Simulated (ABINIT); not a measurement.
# TiSe2 (P-3m1) in ABINIT: a series of runs, part 2 of 2

ABINIT 10.8.3 (patched build).

## Step 3: Single point, PBE

The COD entry that gives the cell may itself be a prediction, so a difference from it is no test against experiment.

Input file run.abi:

```
# Pseudopotentials
pp_dirpath "./"
pseudos "Se.upf, Ti.upf"

# Structure
acell 3*1.0
rprim
     6.6820715767     0.0000000000     0.0000000000
    -3.3410357883     5.7868437353     0.0000000000
     0.0000000000     0.0000000000    11.3459156523
ntypat 2
znucl 34 22
natom 3
typat 1 1 2
xred
     0.6666666667     0.3333333333     0.7448000000
     0.3333333333     0.6666666667     0.2552000000
     0.0000000000     0.0000000000     0.0000000000

# Plane-wave basis
ecut 1061.244064 eV

# k points
kptopt 1
ngkpt 7 7 4
nshiftk 1
shiftk 0.0 0.0 0.0

# Exchange and correlation
ixc 11

# Bands and occupations
nband 27
occopt 3
tsmear 0.05 eV

# SCF cycle
nstep 100
tolvrs 1.0e-10

# Output
iomode 3
prtwf 0
prteig 0
prtebands 0
enunit 1
prtden 1
prtvha 1
prtvclmb 1
prtpot 1
prtelf 1
```

Potentials or basis: PseudoDojo NC SR PBE v0.4.1 standard.

Command:

```sh
> mpirun --bind-to none -np 4 abinit run.abi > log 2>&1
```

run.abo:

```text
.Version 10.8.3 of ABINIT
 Symmetries : space group P-3 m 1 (#164); Bravais hP (primitive hexag.)
================================================================================
 Values of the parameters that define the memory need of the present run
     intxc =       0    ionmov =       0      iscf =       7    lmnmax =       6
     lnmax =       6     mgfft =      64  mpssoang =       3    mqgrid =    3190
     natom =       3  nloc_mem =       1    nspden =       1   nspinor =       1
    nsppol =       1      nsym =      12    n1xccc =    2501    ntypat =       2
    occopt =       3   xclevel =       2
       mpw =        5126          nfft =      102400          nkpt =          28
================================================================================
================================================================================

--------------------------------------------------------------------------------
------------- Echo of variables that govern the present computation ------------
--------------------------------------------------------------------------------
 -outvars: echo values of preprocessed input variables --------
            acell      1.0000000000E+00  1.0000000000E+00  1.0000000000E+00 Bohr
              amu      7.89600000E+01  4.78800000E+01
             ecut      3.90000000E+01 Hartree
           enunit           1
              ixc          11
         kptrlatt        7    0    0      0    7    0      0    0    4
          kptrlen      4.53836626E+01
            natom           3
            nband          27
            ngfft          40      40      64
             nkpt          28
            nstep         100
             nsym          12
           ntypat           2
           occopt           3
        prtebands           0
           prteig           0
           prtelf           1
           prtpot           1
         prtvclmb           1
           prtvha           1
            prtwf           0
            rprim      6.6820715767E+00  0.0000000000E+00  0.0000000000E+00
                      -3.3410357883E+00  5.7868437353E+00  0.0000000000E+00
                       0.0000000000E+00  0.0000000000E+00  1.1345915652E+01
          spgroup         164
           tolvrs      1.00000000E-10
           tsmear      1.83746611E-03 Hartree
            typat      1  1  2
           xangst      1.7679999988E+00  1.0207552752E+00  4.4717791970E+00
                       1.7638784712E-11  2.0415105505E+00  1.5322207990E+00
                       0.0000000000E+00  0.0000000000E+00  0.0000000000E+00
            xcart      3.3410357884E+00  1.9289479118E+00  8.4504379778E+00
                       3.3332472300E-11  3.8578958235E+00  2.8954776745E+00
                       0.0000000000E+00  0.0000000000E+00  0.0000000000E+00
             xred      6.6666666667E-01  3.3333333333E-01  7.4480000000E-01
                       3.3333333333E-01  6.6666666667E-01  2.5520000000E-01
                       0.0000000000E+00  0.0000000000E+00  0.0000000000E+00
            znucl       34.00000   22.00000

================================================================================

 chkinp: Checking input parameters for consistency.

================================================================================
== DATASET  1 ==================================================================

--- !DatasetInfo
iteration_state: {dtset: 1, }
dimensions: {natom: 3, nkpt: 28, mband: 27, nsppol: 1, nspinor: 1, nspden: 1, mpw: 5126, }
cutoff_energies: {ecut:  39.0, pawecutdg:  -1.0, }
electrons: {nelect:   4.40000000E+01, charge:   0.00000000E+00, occopt:   3.00000000E+00, tsmear:   1.83746611E-03, }
[... 89 lines left out ...]
- [ -1.63430476E-05,  -1.45518534E-13,   0.00000000E+00, ]
- [ -1.45518534E-13,  -1.63430475E-05,   0.00000000E+00, ]
- [  0.00000000E+00,   0.00000000E+00,  -6.54102030E-05, ]
pressure_GPa:   9.6203E-01
xred      :
- [  6.6667E-01,   3.3333E-01,   7.4480E-01, Se]
- [  3.3333E-01,   6.6667E-01,   2.5520E-01, Se]
- [  0.0000E+00,   0.0000E+00,   0.0000E+00, Ti]
cartesian_forces: # hartree/bohr
- [  1.07457503E-28,  -3.41223400E-28,  -1.62534148E-03, ]
- [ -1.34321879E-28,   2.63672628E-28,   1.62534148E-03, ]
- [  2.68643757E-29,   7.75507728E-29,  -0.00000000E+00, ]
force_length_stats: {min:   8.20720235E-29, max:   1.62534148E-03, mean:   1.08356099E-03, }
...

 Integrated electronic density in atomic spheres:
 ------------------------------------------------
 Atom  Sphere_radius  Integrated_density
    1        2.00000         13.25300543
    2        2.00000         13.25300543
    3        2.00000          9.44978147
================================================================================

 ----iterations are completed or convergence reached----

 Mean square residual over all n,k,spin=   72.394E-10; max=  50.820E-07
 reduced coordinates (array xred) for    3 atoms
       0.666666666667      0.333333333333      0.744800000000
       0.333333333333      0.666666666667      0.255200000000
       0.000000000000      0.000000000000      0.000000000000
 rms dE/dt=  8.6932E-03; max dE/dt=  1.8441E-02; dE/dt below (all hartree)
    1      -0.000000000000      0.000000000000      0.018440987327
    2       0.000000000000     -0.000000000000     -0.018440987327
    3       0.000000000000      0.000000000000      0.000000000000

 cartesian coordinates (angstrom) at end:
    1      1.76799999881555     1.02075527523336     4.47177919698477
    2      0.00000000001764     2.04151055046672     1.53222079896685
    3      0.00000000000000     0.00000000000000     0.00000000000000

 cartesian forces (hartree/bohr) at end:
    1      0.00000000000000    -0.00000000000000    -0.00162534147903
    2     -0.00000000000000     0.00000000000000     0.00162534147903
    3      0.00000000000000     0.00000000000000    -0.00000000000000
 frms,max,avg= 7.6619332E-04 1.6253415E-03   0.000E+00  0.000E+00  0.000E+00 h/b

 cartesian forces (eV/Angstrom) at end:
    1      0.00000000000000    -0.00000000000000    -0.08357841926323
    2     -0.00000000000000     0.00000000000000     0.08357841926323
    3      0.00000000000000     0.00000000000000    -0.00000000000000
 frms,max,avg= 3.9399245E-02 8.3578419E-02   0.000E+00  0.000E+00  0.000E+00 e/A
 length scales=  1.000000000000  1.000000000000  1.000000000000 bohr
              =  0.529177210544  0.529177210544  0.529177210544 angstroms
 Fermi (or HOMO) energy (eV) =   5.53129   Average Vxc (eV)= -10.55881
 Eigenvalues (   eV  ) for nkpt=  28  k points:
 kpt#   1, nband= 27, wtk=  0.00510, kpt=  0.0000  0.0000  0.0000 (reduced coord)
 -52.08397  -41.87054  -41.87054  -41.87018  -41.87018  -41.85569  -41.85569  -41.85505
 -41.85505  -41.84627  -41.84582  -28.31914  -28.30737  -28.30737   -8.45910   -7.03009
   0.16623    3.19776    3.19776    5.69405    5.97611    5.97611    5.98106    5.98106
   6.17022    8.83526    8.83526
 prteigrs : prtvol=0 or 1, do not print more k-points.

--- !EnergyTerms
iteration_state     : {dtset: 1, }
comment             : Components of total free energy in Hartree
kinetic             :  1.80115195625327E+02
hartree             :  8.61392050042660E+01
xc                  : -5.71633941878889E+01
Ewald energy        : -1.69144150715728E+02
psp_core            :  7.39623981192745E+00
local_psp           : -2.43794825326673E+02
non_local_psp       : -1.05498042849882E+02
internal            : -3.01949772638651E+02
'-kT*entropy'       : -3.32391331665731E-04
total_energy        : -3.01950105029983E+02
total_energy_eV     : -8.21648093498539E+03
band_energy         : -4.06673035507292E+01
...

 Cartesian components of stress tensor (hartree/bohr^3)
  sigma(1 1)= -1.63430476E-05  sigma(3 2)=  0.00000000E+00
  sigma(2 2)= -1.63430475E-05  sigma(3 1)=  0.00000000E+00
  sigma(3 3)= -6.54102030E-05  sigma(2 1)= -1.45518534E-13

-Cartesian components of stress tensor (GPa)         [Pressure=  9.6203E-01 GPa]
- sigma(1 1)= -4.80829062E-01  sigma(3 2)=  0.00000000E+00
- sigma(2 2)= -4.80829057E-01  sigma(3 1)=  0.00000000E+00
- sigma(3 3)= -1.92443461E+00  sigma(2 1)= -4.28130307E-09

== END DATASET(S) ==============================================================
================================================================================

 -outvars: echo values of variables after computation  --------
            acell      1.0000000000E+00  1.0000000000E+00  1.0000000000E+00 Bohr
           etotal     -3.0195010503E+02
            fcart      1.0745750295E-28 -3.4122340041E-28 -1.6253414790E-03
                      -1.3432187869E-28  2.6367262759E-28  1.6253414790E-03
                       2.6864375738E-29  7.7550772819E-29 -0.0000000000E+00
            rprim      6.6820715767E+00  0.0000000000E+00  0.0000000000E+00
                      -3.3410357883E+00  5.7868437353E+00  0.0000000000E+00
                       0.0000000000E+00  0.0000000000E+00  1.1345915652E+01
           strten     -1.6343047644E-05 -1.6343047480E-05 -6.5410203034E-05
                       0.0000000000E+00  0.0000000000E+00 -1.4551853354E-13
           xangst      1.7679999988E+00  1.0207552752E+00  4.4717791970E+00
                       1.7638784712E-11  2.0415105505E+00  1.5322207990E+00
                       0.0000000000E+00  0.0000000000E+00  0.0000000000E+00
             xred      6.6666666667E-01  3.3333333333E-01  7.4480000000E-01
                       3.3333333333E-01  6.6666666667E-01  2.5520000000E-01
                       0.0000000000E+00  0.0000000000E+00  0.0000000000E+00
 Calculation completed.
```

What came out:

```
Free energy                                           : -8216.4809 eV
Pressure                                              : 1.0 GPa
Largest force                                         : 0.084 eV/Å
Band gap on the k mesh                                : none (metal or under the smearing width)
Valence electrons inside the program's atomic spheres : Se 13.25; Ti 9.45
```

Forces in eV/Å, atoms in the order of the input:
```
Se   0.000  0.000 -0.084
Se   0.000  0.000  0.084
Ti   0.000  0.000  0.000
```

Stress tensor (GPa, compression positive):
```
0.48 0.00 0.00
0.00 0.48 0.00
0.00 0.00 1.92
```

Levels at points of the mesh, in eV from the Fermi level:
```
           k point  band 19  band 20  band 21  band 22  band 23  band 24  band 25  band 26
(0.00, 0.00, 0.00)    -2.33     0.16     0.44     0.44     0.45     0.45     0.64     3.30
(0.00, 0.00, 0.50)    -2.28    -2.28     0.23     0.23     0.44     0.44     1.22     3.63
```

Caveat: this functional lacks dispersion, which binds the layers, so the pressure and a relaxed spacing across them are unreliable.

## Step 4: Single point, PBEsol

Input file run.abi:

```
pp_dirpath "./"
pseudos "Se.upf, Ti.upf"

acell 6.6820715767 6.6820715767 11.3459156523
rprim
     1.0000000000     0.0000000000     0.0000000000
    -0.5000000000     0.8660254038     0.0000000000
     0.0000000000     0.0000000000     1.0000000000
ntypat 2
znucl 34 22
natom 3
typat 1 1 2
xred
     0.6666666667     0.3333333333     0.7448000000
     0.3333333333     0.6666666667     0.2552000000
     0.0000000000     0.0000000000     0.0000000000

ecut 1061.244064 eV

kptopt 1
ngkpt 7 7 4
nshiftk 1
shiftk 0.0 0.0 0.0

ixc -116133

nband 27
occopt 3
tsmear 0.05 eV

nstep 100
tolvrs 1.0e-10

iomode 3
prtwf 0
prtden 0
prteig 0
prtebands 0
enunit 1
```

Potentials or basis: PseudoDojo NC SR PBEsol v0.4.1 standard.

Command:

```sh
> mpirun --bind-to none -np 4 abinit run.abi > log 2>&1
```

It converged, with:

```yaml
Free_energy: -8208.1703 eV
Pressure: -2.9 GPa
Largest_force: 0.089 eV/Å
Band_gap_on_the_k_mesh: none (metal or under the smearing width)
Valence_electrons_inside_the_program's_atomic_spheres: Se 13.24; Ti 9.45
```

Forces on the atoms (eV/Å):
```
Se   0.000  0.000  0.089
Se   0.000  0.000 -0.089
Ti   0.000  0.000  0.000
```

Stress tensor (GPa, compression positive):
```
-3.38  0.00  0.00
 0.00 -3.38  0.00
 0.00  0.00 -1.79
```

Levels at points of the mesh, in eV from the Fermi level:
```
           k point  band 18  band 19  band 20  band 21  band 22  band 23  band 24  band 25  band 26  band 27
(0.00, 0.00, 0.00)    -2.31    -2.31     0.19     0.45     0.45     0.47     0.47     0.63     3.34     3.34
(0.00, 0.00, 0.50)    -2.63    -2.26    -2.26     0.25     0.25     0.44     0.44     1.21     3.67     3.67
```

Caveat: this functional lacks dispersion, which binds the layers, so the pressure and a relaxed spacing across them are unreliable.

## Step 5: Summary

```csv
level,potentials or basis,cutoff (eV),gap on the mesh (eV),pressure (GPa),largest force (eV/Å)
PBE,PseudoDojo NC SR PBE v0.4.1 standard,1170,none,1.4,0.08
PBE,PseudoDojo NC SR PBE v0.4.1 standard,1061,none,1.0,0.08
PBEsol,PseudoDojo NC SR PBEsol v0.4.1 standard,1061,none,-2.9,0.09
```

Alike in all rows: task single point; no spin polarisation; cell as given; k mesh 7 × 7 × 4; smearing fermi-dirac 0.05 eV.

Caveats: this functional lacks dispersion, which binds the layers, so the pressure and a relaxed spacing across them are unreliable.

Total energies depend on the potentials used, so only differences within one code and one set of settings carry meaning.
